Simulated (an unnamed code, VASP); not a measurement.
## RbCl: VASP beside the unnamed code

```xyz
2
Lattice="0.0391 3.2977 3.2622 3.3213 0.0294 3.2718 3.3084 3.2945 0.0423" Properties=species:S:1:pos:R:3 pbc="T T T"
Rb    0.0000    0.0000    0.0000
Cl    3.3344    3.3108    3.2881
```

Change from the starting cell: cell strained at random at fixed volume.

Alike in both runs: task single point; functional r2SCAN0; dispersion D4; k mesh 4 × 4 × 4; occupations fermi-dirac, width 0.02 eV; no spin polarisation.

|  | VASP | unnamed code |
| --- | --- | --- |
| version | VASP 6.6.1 | unnamed code |
| potentials or method | VASP PAW PBE potentials, release 54 (Rb_pv, Cl) | unnamed-code PAW |
| plane-wave cutoff (eV) | 500 | 500 |
| valence electrons in the cell | 14 | 16 |

VASP gave:

- gap on the k mesh at the Fermi level (eV): 7.36
- least direct gap on the mesh (eV): 7.36
- pressure (GPa): 0.5
- largest component of the traceless stress (GPa): 0.41
- dispersion energy (meV/atom): -50.7

Q: What did the unnamed code give for the same quantities?

A: gap on the k mesh at the Fermi level (eV): 7.37; least direct gap on the mesh (eV): 7.37; pressure (GPa): 0.2; largest component of the traceless stress (GPa): 0.36; dispersion energy (meV/atom): -50.8.

The functional is the same, so the differences come from potentials, cutoffs and numerics. The two sets of potentials don't hold the same shells in valence.

Caveats: the PAW data sets were made with another functional, which shifts forces and pressure a little (VASP); the PAW data sets come from PBE, with cores solved anew for the run's functional, which leaves a small shift of forces and pressure (unnamed code); the thresholds are loose for stress (unnamed code).

Run times:

|  | VASP | unnamed code |
| --- | --- | --- |
| wall time | not given | 45 s |
| run on | 1 core | 2 threads |
| processor | AMD EPYC 9R45 (Zen 5) | Intel Xeon Platinum 8259CL (Skylake/Cascade Lake) |
| launch command | `python run.py` | `dft run input.yaml --threads 2 --pin off --max-ram 5632MiB --backend cpu --events-out ev --progress --plain --runs-dir out` |

Each run was timed once on a host shared with other jobs, which can slow it. A time includes anything else that the run computed. The unnamed code was a development build.
